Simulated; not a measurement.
Runs of the program on Ge. It takes space group Fd-3m (No. 227, cubic). Conventional cell: a = 5.658 Å, b = 5.658 Å, c = 5.658 Å, α = 90.00°, β = 90.00°, γ = 90.00°. Around Ge (site symmetry -43m) lie 4 Ge at 2.45 Å.

| task | level | potentials or basis | spin | cell | cutoff (eV) | points for each segment of the path | q mesh | gap on the mesh (eV) | pressure (GPa) | V0 of scaled cells (Å³/atom) | relaxed volume (Å³/atom) | B0 (GPa) |
| --- | --- | --- | --- | --- | --- | --- | --- | --- | --- | --- | --- | --- |
| relaxation of cell and atoms | rPW86-PBE+rVV10 | built-in PAW | off | relaxed | 420 | - | - | none | 0.0 | - | 24.43 | - |
| relaxation of cell and atoms | exchange-only PBE | built-in PAW | off | relaxed | 420 | - | - | - | 0.0 | - | 28.75 | - |
| equation of state | PBEsol | built-in PAW | SOC, no magnetisation | as given | 420 | - | - | - | - | 22.85 | - | 66 |
| density of states | PBE | built-in PAW | off | as given | 420 | - | - | none | (b) | - | - | - |
| equation of state | PBEsol | PseudoDojo PBEsol | off | as given | 1061 | - | - | - | - | 22.86 | - | 66 |
| band structure | PBE | PseudoDojo standard (PBE files) | off | as given | 1061 | 14 | - | none | 3.8 | - | - | - |
| relaxation of cell and atoms | LDA | built-in PAW | off | relaxed | 420 | - | - | - | 0.0 | - | 22.21 | - |
| relaxation of cell and atoms | RPBE+D4 | built-in PAW | off | relaxed | 420 | - | - | none | 0.0 | - | 22.83 | - |
| band structure | BLYP | built-in PAW | off | as given | 420 | 14 | - | none | 7.3 | - | - | - |
| phonons | r2SCAN | built-in PAW | off | as given | 500 | 8 | 2 × 2 × 2 | (a) | - | - | - | - |

Alike in all rows: k mesh 8 × 8 × 8; smearing fermi-dirac 0.05 eV.

**Question.** Fill in the values left out.

**Answer.** (a) 0.44; (b) 3.6.

Caveats: the PAW data sets come from PBE, with cores solved anew for the run's functional, which leaves a small shift of forces and pressure (some runs); this crystal is a semiconductor, whose small gap the functional closes, so the metal is an error of the method (some runs); the plane-wave basis is chosen anew once the cell has moved, so the energies of steps on either side of that aren't comparable (some runs); pairwise dispersion overbinds metals, which lowers pressure and volume (some runs); the volume moved by over 15 % (some runs); the volume moved by +27 % from the deposited cell, more than functionals usually miss (some runs).

A k mesh can miss the band edges, and rows without SOC leave out spin-orbit coupling on Ge.

A gap of «none» marks a metal or a gap under the smearing width.

Cost: 10 timed runs behind this needed 1.6 s to 1.7 min of wall time each (median 5.4 s), on 2 threads of Arm Neoverse V1. For example: BLYP band structure (2 atoms), 2.1 s; LDA cell relaxation (2 atoms), 2.5 s; RPBE+D4 cell relaxation (2 atoms), 3.3 s; PBEsol equation of state (2 atoms), 14 s; PBEsol equation of state with spin-orbit coupling (2 atoms), 27 s; r2SCAN phonon run, 1.7 min. Launch command of the longest: `dft run input.yaml --threads 2 --pin off --max-ram 5120MiB --backend cpu --events-out ev --progress --plain --runs-dir out`. The times give a sense of scale, and aren't a controlled comparison. The hosts were shared, and the program was a development build.
